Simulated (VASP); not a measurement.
Ga3Ir:

```xyz
16
Lattice="6.5209 0.0000 0.0000 0.0000 6.5209 0.0000 0.0000 0.0000 6.6129" Properties=species:S:1:pos:R:3 pbc="T T T"
Ga    0.0000    3.2605    3.3064
Ga    3.2605    0.0000    0.0000
Ga    3.2605    0.0000    3.3064
Ga    0.0000    3.2605    0.0000
Ga    2.3621    4.1588    1.7086
Ga    4.1588    2.3621    1.7086
Ga    0.8984    0.8984    5.0150
Ga    5.6226    5.6226    5.0150
Ga    4.1588    2.3621    4.9043
Ga    2.3621    4.1588    4.9043
Ga    5.6226    5.6226    1.5978
Ga    0.8984    0.8984    1.5978
Ir    1.0453    5.4756    3.3064
Ir    5.4756    1.0453    3.3064
Ir    2.2151    2.2151    0.0000
Ir    4.3058    4.3058    0.0000
```

The cell is a database's computed one.

| Quantity | Value |
| --- | --- |
| Program | VASP 6.6.1 |
| Task | relaxation of cell and atoms |
| Functional | LDA |
| Potentials or basis | VASP PAW LDA potentials, release 64 (Ga_d, Ir) |
| Cutoff | 600 eV |
| k mesh | 6 × 6 × 6 |
| Occupations | methfessel-paxton, width 0.1 eV |
| Spin | no spin polarisation |

At the start: pressure -4.0 GPa; volume 17.57 Å³/atom.

Q: Where does the relaxation end?

A: Over 18 steps the energy falls by 7.2 meV/atom and the volume is 17.03 Å³/atom (-3.1 %); space group P4_2/mnm (No. 136, to 0.05 Å).

The path:
```tsv
step	energy change (eV)	largest force (eV/Å)	pressure (GPa)	volume (Å³)
1	0.0000	0.0808	-3.95	281.20
2	0.0377	0.2866	5.16	263.93
3	-0.1053	0.1638	-0.09	273.07
4	-0.1053	0.1654	0.09	272.85
5	-0.1120	0.0787	0.07	272.58
6	-0.1134	0.0830	0.07	272.41
7	-0.1146	0.0422	-0.12	272.63
8	-0.1147	0.0193	0.02	272.58
9	-0.1147	0.0234	-0.07	272.58
10	-0.1147	0.0209	-0.07	272.58
11	-0.1149	0.0186	0.07	272.32
12	-0.1149	0.0181	0.13	272.30
13	-0.1149	0.0192	0.06	272.32
14	-0.1149	0.0167	0.11	272.31
15	-0.1151	0.0104	0.02	272.45
16	-0.1151	0.0107	0.02	272.45
17	-0.1151	0.0100	-0.03	272.51
18	-0.1151	0.0092	-0.03	272.52
```

Final structure:
```yaml
crystal:
  lattice:
    - [6.46007, 0.00000, 0.00000]
    - [0.00000, 6.46007, 0.00000]
    - [0.00000, 0.00000, 6.53017]
  atoms:
    - { symbol: Ga, position: [0.00000, 0.50000, 0.50000] }
    - { symbol: Ga, position: [0.50000, 0.00000, 0.00000] }
    - { symbol: Ga, position: [0.50000, 0.00000, 0.50000] }
    - { symbol: Ga, position: [0.00000, 0.50000, 0.00000] }
    - { symbol: Ga, position: [0.36080, 0.63920, 0.25788] }
    - { symbol: Ga, position: [0.63920, 0.36080, 0.25788] }
    - { symbol: Ga, position: [0.13920, 0.13920, 0.75788] }
    - { symbol: Ga, position: [0.86080, 0.86080, 0.75788] }
    - { symbol: Ga, position: [0.63920, 0.36080, 0.74212] }
    - { symbol: Ga, position: [0.36080, 0.63920, 0.74212] }
    - { symbol: Ga, position: [0.86080, 0.86080, 0.24212] }
    - { symbol: Ga, position: [0.13920, 0.13920, 0.24212] }
    - { symbol: Ir, position: [0.15870, 0.84130, 0.50000] }
    - { symbol: Ir, position: [0.84130, 0.15870, 0.50000] }
    - { symbol: Ir, position: [0.34130, 0.34130, 0.00000] }
    - { symbol: Ir, position: [0.65870, 0.65870, 0.00000] }
```

Time and hardware: the LDA cell relaxation behind this (16 atoms in its input) took 2.9 h of wall time on 4 MPI ranks of AMD EPYC 7R43 (Zen 3). Launch command: `mpirun -np 4 vasp_std > vasp.out`. The host was shared with other jobs, which can slow a run.
